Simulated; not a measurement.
## Ga: the effect of functional

Crystal: Ga.

```
Ga
1.0
     1.43040   -4.01006    0.00000
     1.43040    4.01006    0.00000
     0.00000    0.00000    3.12716
Ga
2
Direct
  0.13300 0.86700 0.75000
  0.86700 0.13300 0.25000
```

This isn't the form of Ga at room conditions, which is orthorhombic.

The cell isn't the ideal one: volume scaled by 0.96.

Alike in all runs:

* Program: an electronic-structure code
* Task: single point
* Potentials or basis: all-electron LAPW, scalar-relativistic
* Basis error allowed: 0.001 eV/atom
* k mesh: 10 × 10 × 8
* Occupations: fermi-dirac, width 0.05 eV
* Spin: no spin polarisation

| functional | cutoff | pressure (GPa) | largest force (eV/Å) |
| --- | --- | --- | --- |
| LDA | 267 eV (chosen from the basis error) | -2.0 | 0.21 |
| PBEsol | 266 eV (chosen from the basis error) | ? | ? |
| r2SCAN | 266 eV (chosen from the basis error) | 0.7 | 0.26 |

What does the run with functional PBEsol give?

Pressure 0.2 GPa; largest force 0.23 eV/Å.

Runs at the PBE level aren't shown here.

Wall time of the runs with 2 atoms in the input: LDA single point, 24 s; PBEsol single point, 27 s; r2SCAN single point, 40 s. They ran on one thread of AMD EPYC 7R43 (Zen 3). Each time covers all that its run computed. The hosts were shared with other jobs. The program was a development build.
